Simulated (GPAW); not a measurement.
## RbCl: equation of state with LDA

The system is RbCl.

```
CELL_PARAMETERS angstrom
0.00000 3.27400 3.27400
3.27400 0.00000 3.27400
3.27400 3.27400 0.00000
ATOMIC_POSITIONS crystal
Rb 0.00000 0.00000 0.00000
Cl 0.50000 0.50000 0.50000
```

* Program: GPAW 26.7.0
* Task: equation of state
* Functional: LDA
* Potentials or basis: the program's PAW data sets (release 1.2.1) made for this functional
* Cutoff: 600 eV
* Basis: pw
* k mesh: 7 × 7 × 7
* Occupations: fermi-dirac, width 0.05 eV
* Spin: no spin polarisation

```
Equilibrium volume : 32.54 Å³/atom (rough: see the caveat)
Bulk modulus       : 22 GPa (rough)
```

Energy against volume, from the lowest point:
| volume (Å³/atom) | energy (meV/atom) |
| --- | --- |
| 32.989 | 0.00 |
| 33.690 | 2.17 |
| 34.392 | 6.00 |
| 35.094 | 11.27 |
| 35.796 | 17.81 |
| 36.498 | 25.44 |
| 37.200 | 34.05 |

Wall time 96 s on 1 thread of Arm Neoverse V1, on a shared host, peak memory 0.24 GiB.

Caveat: the minimum lies near or beyond the end of the volumes run.
